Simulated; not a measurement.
# InGaN2: the cost of one run

Program: an electronic-structure code. Level of theory: DFT PBEsol, scalar-relativistic, plane waves, PAW. These are calculated values, not measurements.

## Step 1: The structure to begin with

The structure is trigonal, space group P3m1 (No. 156). The conventional cell has a = 3.399 Å, b = 3.399 Å, c = 5.552 Å, α = 90.00°, β = 90.00°, γ = 120.00°. Around In (site symmetry 3m) lie 4 N at 2.13 to 2.20 Å. Around Ga (site symmetry 3m) lie 4 N at 1.94 to 2.05 Å. N (site symmetry 3m) is surrounded by 1 Ga at 1.94 Å and 3 In at 2.13 Å. Around N (site symmetry 3m) lie 3 Ga at 2.05 Å and 1 In at 2.20 Å.

Structure file:

```
CELL_PARAMETERS angstrom
3.39929 0.00000 0.00000
-1.69964 2.94387 0.00000
0.00000 0.00000 5.55161
ATOMIC_POSITIONS crystal
In 0.00000 0.00000 0.99840
Ga 0.66667 0.33333 0.49536
N 0.66667 0.33333 0.14562
N 0.00000 0.00000 0.60222
```

Source of the structure: the Materials Project (structure only).

(A quick probe on a coarse mesh, which set the mesh and smearing, is not shown.)

## Step 3: Relaxing cell and atoms

The input, input.yaml:

```yaml
crystal:
  lattice:
    - [3.3992882054, 0.0, 0.0]
    - [-1.6996441027, 2.9438699407, 0.0]
    - [0.0, 0.0, 5.551613]
  atoms:
    - { symbol: In, position: [0.0, 0.0, 0.998402] }
    - { symbol: Ga, position: [0.66666667, 0.33333333, 0.495356] }
    - { symbol: "N", position: [0.66666667, 0.33333333, 0.145617] }
    - { symbol: "N", position: [0.0, 0.0, 0.602224] }
basis:
  ecutwfc: 520.0
kpoints:
  mp_grid: { grid: [12, 12, 6] }
hamiltonian:
  xc: pbesol
scf:
  occupations: { method: gaussian, width: 0.01 }
output:
  forces: true
  stress: true
  eigenvalues: true
relax:
  adjacent_minimum: "off"
  f_tol: 0.005
  max_steps: 80
  cell: { stress_tol: 0.05 }
```

Started as:

```
dft run input.yaml --threads 1 --pin off --max-ram 2048MiB --backend cpu --events-out ev --progress --plain --runs-dir out
```

**Question.** How long does this run take on 1 thread of Arm Neoverse V1, shared host, and how much memory does it need?

About 93 s, with a peak of 0.49 GiB.
